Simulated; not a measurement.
Input, command and steps of a relaxation.

```yaml
crystal:
  lattice:
    - [6.192722903, 0.0, 0.0]
    - [0.0, 3.0048515086, 3.22550884]
    - [0.0, -3.0048515086, 3.22550884]
  atoms:
    - { symbol: S, position: [0.0, -0.000378463, -0.000378463] }
    - { symbol: S, position: [0.5, 0.499621537, 0.499621537] }
    - { symbol: O, position: [0.1380504875, 0.2699674489, 0.9664110141] }
    - { symbol: O, position: [0.8619495125, 0.9664110141, 0.2699674489] }
    - { symbol: O, position: [0.3619495125, 0.7699674489, 0.4664110141] }
    - { symbol: O, position: [0.6380504875, 0.4664110141, 0.7699674489] }
basis:
  ecutwfc: 420
kpoints:
  mp_grid: { grid: [4, 6, 6] }
hamiltonian:
  xc: pbesol
scf:
  occupations: { method: gaussian, width: 0.02 }
output:
  forces: true
  stress: true
  eigenvalues: true
  write_density: true
  write_potential: true
  elf: true
  volumetric_format: npy
relax:
  adjacent_minimum: "off"
  f_tol: 0.01
  max_steps: 30
  cell: { stress_tol: 0.1, fix: [volume] }
```

```bash
dft run input.yaml --threads 1 --pin off --max-ram 2560MiB --backend cpu --events-out ev --progress --plain --runs-dir out
```

These are results of an electronic-structure code, DFT PBEsol, scalar-relativistic, plane waves, PAW, not measurements.

The volume is held at 1.06 times that of the relaxed cell.

Of 6 frames 5 are shown, positions in Å and forces in eV/Å; the SCF threshold varies from step to step. Steps run on the plane waves of an earlier cell, with a Pulay correction in the pressure. The basis is chosen afresh for the last frame, the zero of the energies, and at times for earlier ones too; energy and pressure can step there, also at an unchanged geometry. Where two frames share a geometry here, they differ by under 2 meV/atom and 0.3 GPa.

```xyz
6
Lattice="6.1927 0.0000 0.0000 0.0000 3.0049 3.2255 0.0000 -3.0049 3.2255" Properties=species:S:1:pos:R:3:forces:R:3 pbc="T T T" step=1 free_energy_over_end_meV_per_atom=3.80 pressure_GPa=-2.29
S     0.0000    0.0000   -0.0024    0.0000    0.0000    0.7891
S     3.0964    0.0000    3.2231    0.0000    0.0000    0.7891
O     0.8549   -2.0927    3.9880   -0.4652   -0.4953   -0.3945
O     5.3378    2.0927    3.9880    0.4652    0.4953   -0.3945
O     2.2415    0.9121    3.9880    0.4652   -0.4953   -0.3945
O     3.9513   -0.9121    3.9880   -0.4652    0.4953   -0.3945
6
Lattice="6.1922 0.0000 0.0000 0.0000 3.0029 3.2279 0.0000 -3.0029 3.2279" Properties=species:S:1:pos:R:3:forces:R:3 pbc="T T T" step=2 free_energy_over_end_meV_per_atom=1.31 pressure_GPa=-1.43
S     0.0000    0.0000   -0.0002    0.0000    0.0000    0.4789
S     3.0961    0.0000    3.2276    0.0000    0.0000    0.4789
O     0.8496   -2.0931    3.9897   -0.2685   -0.2878   -0.2395
O     5.3426    2.0931    3.9897    0.2685    0.2878   -0.2395
O     2.2465    0.9099    3.9897    0.2685   -0.2878   -0.2395
O     3.9456   -0.9099    3.9897   -0.2685    0.2878   -0.2395
6
Lattice="6.1925 0.0000 0.0000 0.0000 2.9994 3.2315 0.0000 -2.9994 3.2315" Properties=species:S:1:pos:R:3:forces:R:3 pbc="T T T" step=3 free_energy_over_end_meV_per_atom=0.05 pressure_GPa=-0.16
S     0.0000    0.0000    0.0034    0.0000    0.0000    0.0052
S     3.0962    0.0000    3.2349    0.0000    0.0000    0.0052
O     0.8503   -2.1001    3.9924    0.0184    0.0214   -0.0027
O     5.3421    2.1001    3.9924   -0.0184   -0.0214   -0.0027
O     2.2459    0.8993    3.9924   -0.0184    0.0214   -0.0027
O     3.9466   -0.8993    3.9924    0.0184   -0.0214   -0.0027
6
Lattice="6.1903 0.0000 0.0000 0.0000 3.0001 3.2319 0.0000 -3.0001 3.2319" Properties=species:S:1:pos:R:3:forces:R:3 pbc="T T T" step=4 free_energy_over_end_meV_per_atom=0.04 pressure_GPa=-0.21
S     0.0000    0.0000    0.0036    0.0000    0.0000    0.0199
S     3.0951    0.0000    3.2354    0.0000    0.0000    0.0199
O     0.8475   -2.0974    3.9928    0.0046    0.0053   -0.0100
O     5.3428    2.0974    3.9928   -0.0046   -0.0053   -0.0100
O     2.2476    0.9027    3.9928   -0.0046    0.0053   -0.0100
O     3.9426   -0.9027    3.9928    0.0046   -0.0053   -0.0100
6
Lattice="6.1838 0.0000 0.0000 0.0000 3.0002 3.2351 0.0000 -3.0002 3.2351" Properties=species:S:1:pos:R:3:forces:R:3 pbc="T T T" step=6 free_energy_over_end_meV_per_atom=0.00 pressure_GPa=-0.21
S     0.0000    0.0000    0.0048    0.0000    0.0000    0.0019
S     3.0919    0.0000    3.2400    0.0000    0.0000    0.0019
O     0.8481   -2.0972    3.9962   -0.0009   -0.0005   -0.0010
O     5.3357    2.0972    3.9962    0.0009    0.0005   -0.0010
O     2.2438    0.9030    3.9962    0.0009   -0.0005   -0.0010
O     3.9400   -0.9030    3.9962   -0.0009    0.0005   -0.0010
```

It took 85 s on 1 thread of Arm Neoverse V1, with other jobs on the host, peak memory 0.37 GiB.

The cell holds molecules, and where no dispersion correction was added their binding is poorly described.